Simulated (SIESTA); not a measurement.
The system is YZn.

```xyz
2
Lattice="3.5600 0.0000 0.0000 0.0000 3.5600 0.0000 0.0000 0.0000 3.5600" Properties=species:S:1:pos:R:3 pbc="T T T"
Y     0.0000    0.0000    0.0000
Zn    1.7800    1.7800    1.7800
```

| Quantity | Value |
| --- | --- |
| Program | SIESTA 5.4.2 |
| Task | single point |
| Functional | PBE |
| Potentials or basis | PseudoDojo 0.4 standard (PBE files) |
| Basis | DZP (energy shift 0.002 Ry; radii capped at 9.5 bohr) |
| Grid cutoff | 800 Ry |
| Energy shift | 0.002 Ry |
| k mesh | 8 × 8 × 8 |
| Occupations | fermi-dirac, width 0.05 eV |
| Spin | no spin polarisation |

On this cell: pressure -1.5 GPa; largest force zero by symmetry; band gap on the k mesh none (metal or under the smearing width).

The same run follows on a disturbed copy (atoms moved at random, drawn with an rms of 0.05 Å):

```
Y Zn
1.0
     3.56000    0.00000    0.00000
     0.00000    3.56000    0.00000
     0.00000    0.00000    3.56000
Y Zn
1 1
Direct
  0.00131 0.99038 0.99347
  0.48564 0.49526 0.49622
```

Q: What changes?

A: The energy (extrapolated to zero smearing) moves by +2.7 meV/atom; pressure -1.5 GPa; largest force 0.198 eV/Å; band gap on the k mesh none (metal or under the smearing width).

Forces in eV/Å, atoms in the order of the input:
```
Y   -0.185  0.064  0.035
Zn   0.184 -0.063 -0.035
```

Caveats: semicore shells carry a single zeta, which can move pressures by several GPa and volumes by a few percent; the valence orbitals were made in a potential fitted to the semicore shell under them, which widens gaps by tenths of an eV or more; the basis of atomic orbitals isn't converged, which shifts pressures, moduli and gaps.

Run times: of two timed runs behind this (PBE single point; inputs of 2 atoms), the shorter needed 92 s of wall time and the longer 95 s, on one thread of Intel Xeon at 2.7 GHz. Launch command: `siesta YZn.fdf > YZn.out 2>&1`. The hosts were shared with other jobs, which can slow a run.
